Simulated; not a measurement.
Input for the program (plane-wave DFT, PAW):

```yaml
crystal:
  lattice:
    - [4.4232422805, 0.0, 0.0]
    - [0.0, 4.4232422805, 0.0]
    - [0.0, 0.0, 4.4232422805]
  atoms:
    - { symbol: "Y", position: [0.0, 0.0, 0.0] }
    - { symbol: Al, position: [0.0, 0.5, 0.5] }
    - { symbol: Al, position: [0.5, 0.5, 0.0] }
    - { symbol: Al, position: [0.5, 0.0, 0.5] }
basis:
  ecutwfc: 420
kpoints:
  mp_grid: { grid: [10, 10, 10] }
hamiltonian:
  xc: pbe
scf:
  occupations: { method: gaussian, width: 0.1 }
output:
  forces: true
  stress: true
  eigenvalues: true
```

It can be run as
```bash
dft run input.yaml --threads 1 --pin off --backend cpu --events-out ev --progress --plain --runs-dir out  # memory cap (--max-ram) not shown
```

These are results of DFT PBE, scalar-relativistic, plane waves, PAW, not measurements.

From the run's log, abridged:

```
Pseudopotentials: kind: paw
Pseudopotential: Y, paw, valence charge 11, recommended cutoff 420 eV (normal)
Pseudopotential: Al, paw, valence charge 3, recommended cutoff 420 eV (normal)
Functional definition: PBE
Crystal: 4 atoms, lattice volume = 86.541 Å³
Basis set: ecut = 420 eV, 1743 PW (Γ), exchange–correlation on 60×60×60 points (8 copies of the dense FFT grid, shifted against one another)
Bands: 14, of which v1, the nominal top of the filled ones, is band 10 counted from 1 (9 counted from 0)
Symmetry: 48 space group operations
Space group: Pm-3m (ITA 221), of the structure as read, at distance tolerance 4.4e-5 Å
k-points: 56 of 1000
Initial density: superposition of atomic densities (neutral atoms: chi_scale 0, normalization atom), corrected by the library's trained network
Initial wavefunctions: pseudopotential atomic-orbital guess
Functional: x = pbe(κ = 0.804, μ = 0.21951497), c = pbe(β = 0.06672455)
SCF iter   1: F=—  HF=-5462.668305 eV  |F-HF|=—  |Δ(HF+E_count)|=         —  Δρ=1.78e-3  dr2=7.85e-3  ethr=1.77e-3  ⟨swp⟩=5.5  Hψ=4538  notcnv=0
SCF iter   2: F=—  HF=-5462.666726 eV  |F-HF|=—  |Δ(HF+E_count)|=   1.58e-3  Δρ=1.10e-3  dr2=2.82e-3  ethr=3.92e-5  ⟨swp⟩=1.1  Hψ=1246  notcnv=0
SCF iter   3: F=—  HF=-5462.666051 eV  |F-HF|=—  |Δ(HF+E_count)|=   6.75e-4  Δρ=1.86e-4  dr2=4.81e-5  ethr=1.41e-5  ⟨swp⟩=2.0  Hψ=1097  notcnv=0
SCF iter   4: F=—  HF=-5462.666162 eV  |F-HF|=—  |Δ(HF+E_count)|=   1.10e-4  Δρ=5.35e-5  dr2=1.75e-6  ethr=2.41e-7  ⟨swp⟩=2.0  Hψ=1309  notcnv=0
SCF iter   5: F=—  HF=-5462.666161 eV  |F-HF|=—  |Δ(HF+E_count)|=   3.65e-7  Δρ=1.84e-5  dr2=2.00e-7  ethr=8.77e-9  ⟨swp⟩=2.1  Hψ=1286  notcnv=0
SCF iter   6: F=-5462.666161 eV  HF=-5462.666161 eV  |F-HF|=4.57e-10  |Δ(HF+E_count)|=   5.06e-8  Δρ=2.12e-6  dr2=3.52e-9  ethr=5.00e-10  ⟨swp⟩=4.8  Hψ=3125  notcnv=0
SCF 1 converged in 6 iterations: F = -5462.666161 eV  dr2 = 3.52e-9
SCF converged after 6 iterations
Free energy (F): -5462.666161 eV
Harris-Foulkes:  -5462.666161 eV  (|F-HF|=4.57e-10)
Internal energy: -5462.657797 eV  (E = F + TS)
E sigma→0 (E₀):  -5462.661979 eV
Entropy (-TS):   -0.008365 eV (-2.091 meV/atom)
Fermi energy:    7.813637 eV
--- Per-component energies (eV) ---
  E_band       = -102.531208
  E_kinetic    = 367.854057
  E_local      = -738.601703  (includes V_loc(G=0)·N_el)
  E_nonlocal   = 80.381801
  E_hartree    = 267.274056
  E_xc         = -290.137074
  E_vxc        = -282.880910  (∫ρ·V_xc dr)
  E_paw        = -4226.971931  (= ΣΔE_a)
  E_vpaw       = -63.833396  (= ΣTr[D̂ρ^β])
  E_aug_tail   = -0.000003  (compensation charges beyond the density's cutoff)
  E_ewald      = -922.457000
  E_smearing   = -0.008365  (= −TS)
--- Forces (eV/Å), atoms counted from 1 ---
  atom   1  Y      0.00000000     0.00000000     0.00000000
  atom   2  Al     0.00000000     0.00000000     0.00000000
  atom   3  Al     0.00000000     0.00000000     0.00000000
  atom   4  Al     0.00000000     0.00000000     0.00000000
--- Stress (GPa, compression-positive) ---
       -6.667557       0.000000       0.000000
        0.000000      -6.667557       0.000000
        0.000000       0.000000      -6.667557
  P = ⅓ Tr σ = -6.6676 GPa (-66.676 kbar)
--- Band table (eV; the first three rows and the last of 56) ---
  k-point 0: bands = ["-34.4110", "-14.4677", "-14.4677", "-14.4677", "-0.9538", "5.0745", "5.0745", "6.4142", "6.4142", "6.4142", "9.4937", "9.4937", "9.4937", "9.5011"]
  k-point 1: bands = ["-34.4109", "-14.4730", "-14.4673", "-14.4673", "-0.8705", "4.6055", "5.1457", "6.4053", "6.4053", "6.7137", "9.3580", "9.3580", "9.5274", "9.8302"]
  k-point 2: bands = ["-34.4105", "-14.4866", "-14.4661", "-14.4661", "-0.6240", "3.7207", "5.3577", "6.3767", "6.3767", "7.2579", "9.1223", "9.1223", "9.6203", "9.6830"]
  k-point 55: bands = ["-34.4065", "-14.5062", "-14.5062", "-14.5062", "3.1486", "3.1486", "3.1486", "4.1842", "5.6315", "5.6315", "5.6315", "9.1459", "11.2010", "11.2010"]
```

The calculation finished and met its thresholds.

Timing: the PBE single point behind this (4 atoms in its input) took 1.9 s of wall time on one thread (processor not recorded). The program was a development build.
